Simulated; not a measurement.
**YN under changes of volume**

One of the cells (14.500 Å³/atom); the others are scaled copies at fixed shape and fractional positions:

```
Y N
1.0
     0.00000    2.43850    2.43850
     2.43850    0.00000    2.43850
     2.43850    2.43850    0.00000
Y N
1 1
Direct
  0.00000 0.00000 0.00000
  0.50000 0.50000 0.50000
```

```yaml
Program: an electronic-structure code
Functional: LDA
Potentials_or_basis: all-electron LAPW, scalar-relativistic
Cutoff: 264 eV (chosen from the basis error)
Basis_error_allowed: 0.0005 eV/atom
k_mesh: 9 × 9 × 9
Occupations: fermi-dirac, width 0.1 eV
Spin: no spin polarisation
Hubbard_terms: Y d U = 2 eV
```

| volume (Å³/atom) | energy over the lowest point (meV/atom) | pressure (GPa) | gap on the mesh (eV) |
| --- | --- | --- | --- |
| 13.630 | 16.42 | 8.6 | 0.42 |
| 13.920 | 4.59 | 4.4 | 0.47 |
| 14.210 | 0.00 | 0.7 | 0.51 |
| 14.500 | 1.91 | -2.7 | 0.55 |
| 14.790 | 9.66 | -5.8 | 0.58 |
| 15.080 | ? | ? | ? |
| 15.370 | 40.41 | -11.0 | 0.65 |

Question: What does the run at 15.080 Å³/atom give?

Answer: Energy over the lowest point 22.68 meV/atom; pressure -8.6 GPa; gap on the mesh 0.61 eV.

Worked out: A Birch-Murnaghan fit of order 3 (a polynomial in V^(-2/3)) to the other rows has its minimum at 14.27 Å³/atom with B0 = V·E''(V) = 173 GPa and B' = 4.2. It gives 22.67 meV/atom at 15.080 Å³/atom, against the run's 22.68, and -dE/dV = -8.5 GPa, against -8.6. A straight line through the other rows of the gap, of slope 1.89 eV per unit of ln V, gives 0.62 eV, against the run's 0.61.

Energies are extrapolated to zero smearing.

Caveats: U is the effective U less J, on atomic orbitals that reach past the spheres; an odd mesh through Γ misses points on the zone boundary, where band edges often lie. Spin-orbit coupling on Y is left out.

Timing: 7 timed runs behind this (LDA+U single point; inputs of 2 atoms) needed 2.6 to 2.8 s of wall time each (median 2.6 s), on one thread of AMD EPYC 9R45 (Zen 5). Launch command: `dft run input.yaml --threads 1 --pin off --max-ram 2560MiB --backend cpu --events-out ev --progress --plain --runs-dir out`. The hosts were shared, and the program was a development build.
